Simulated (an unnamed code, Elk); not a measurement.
## Code against code: InPd (Pm-3m)

```
In Pd
1.0
     3.27188    0.00000    0.00000
     0.00000    3.27188    0.00000
     0.00000    0.00000    3.27188
In Pd
1 1
Direct
  0.00000 0.00000 0.00000
  0.50000 0.50000 0.50000
```

Cell and positions are as listed in the database, not relaxed. Both programs use LDA, scalar-relativistic bands, a 8×8×8 mesh for the density and a 16×16×16 mesh for the levels. Elk 11.2.3 with local patches: APW+lo, RKmax 7.5, extra and conduction local orbitals on the fine mesh. The unnamed code: LAPW with a basis error target of 1 meV/atom.

How do the interband spectra along x compare, as means of ε₂ over windows of 3 eV (independent particles; Gaussian lines of σ = 0.15 eV in the unnamed code, Lorentzian lines of half width 0.11 eV in Elk)?

```tsv
window (eV)	Elk	unnamed code	unnamed code/Elk
3 to 6	8.09	8.28	1.02
6 to 9	4.16	4.15	1.00
9 to 12	1.77	1.73	0.98
12 to 15	1.57	1.58	1.01
15 to 18	1.05	1.04	0.99
18 to 21	0.95	0.96	1.01
21 to 24	0.87	0.87	1.00
24 to 27	0.84	0.84	1.00
```

Lorentzian tails move some weight between windows, most of all next to a gap or a strong peak.

And the Drude plasma energy along x?

Elk's sum at the mesh points (smearing 0.11 eV) gives 7.25 eV, the unnamed code's at the mesh points (smearing 0.054 eV) 7.04 eV, and a sum over the unnamed code's slopes with each state quadratic over its cell 7.60 eV. Sums at mesh points hang on mesh and smearing, so their spread is mostly sampling and not basis.

Known limits: filled d bands lie too high at this level, so their transitions start too early; these sums move with the mesh, by several per cent and more for small sheets.

Wall-clock with 2 atoms in the input: LDA band structure in the unnamed code, 2.8 min, on one thread of AMD EPYC 7R43 (Zen 3). Time covers all that its run computed. The hosts were shared with other jobs. The unnamed code was a development build.
